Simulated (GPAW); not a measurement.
Crystal: HfB2.

```xyz
3
Lattice="3.1400 0.0000 0.0000 -1.5700 2.7193 0.0000 0.0000 0.0000 3.4800" Properties=species:S:1:pos:R:3 pbc="T T T"
Hf    0.0000    0.0000    0.0000
B     1.5700    0.9064    1.7400
B     0.0000    1.8129    1.7400
```

* Program: GPAW 26.7.0
* Task: relaxation of cell and atoms
* Functional: PBEsol
* Dispersion: D3(BJ)
* Potentials or basis: PAW data sets generated in the run's folder for this functional
* Cutoff: 800 eV
* Basis: pw
* k mesh: 7 × 7 × 6
* Occupations: fermi-dirac, width 0.05 eV
* Spin: no spin polarisation

At the start: pressure -9.2 GPa; volume 9.90 Å³/atom.

Problem. How do energy, volume and symmetry change on relaxing?

Solution. Over 7 steps the energy falls by 10.1 meV/atom and the volume is 9.56 Å³/atom (-3.5 %); space group P6/mmm (No. 191, to 0.05 Å).

Step by step:
```csv
step,energy change (eV),largest force (eV/Å),pressure (GPa),volume (Å³)
1,0.0000,0.0000,-9.15,29.71
2,-0.0120,0.0000,-7.18,29.48
3,-0.0297,0.0000,0.33,28.64
4,-0.0298,0.0000,0.06,28.67
5,-0.0301,0.0000,-0.25,28.70
6,-0.0302,0.0000,-0.24,28.69
7,-0.0302,0.0000,-0.08,28.68
```

Final structure:
```cif
data_structure
_symmetry_space_group_name_H-M 'P 1'
_symmetry_Int_Tables_number 1
_cell_length_a 3.1099
_cell_length_b 3.1099
_cell_length_c 3.4236
_cell_angle_alpha 90.000
_cell_angle_beta 90.000
_cell_angle_gamma 120.000
_cell_volume 28.68
loop_
_atom_site_label
_atom_site_type_symbol
_atom_site_fract_x
_atom_site_fract_y
_atom_site_fract_z
_atom_site_occupancy
Hf1 Hf 0.00000 0.00000 0.00000 1
B1 B 0.66667 0.33333 0.50000 1
B2 B 0.33333 0.66667 0.50000 1
```

Caveat: the real-space grid changes only in steps as the cell moves; pairwise dispersion overbinds metals, which lowers pressure and volume.

Cost: the PBEsol+D3(BJ) cell relaxation behind this (3 atoms in its input) took 1.7 min (wall time) on one thread of Arm Neoverse V1. The host was shared with other jobs, which can slow a run.
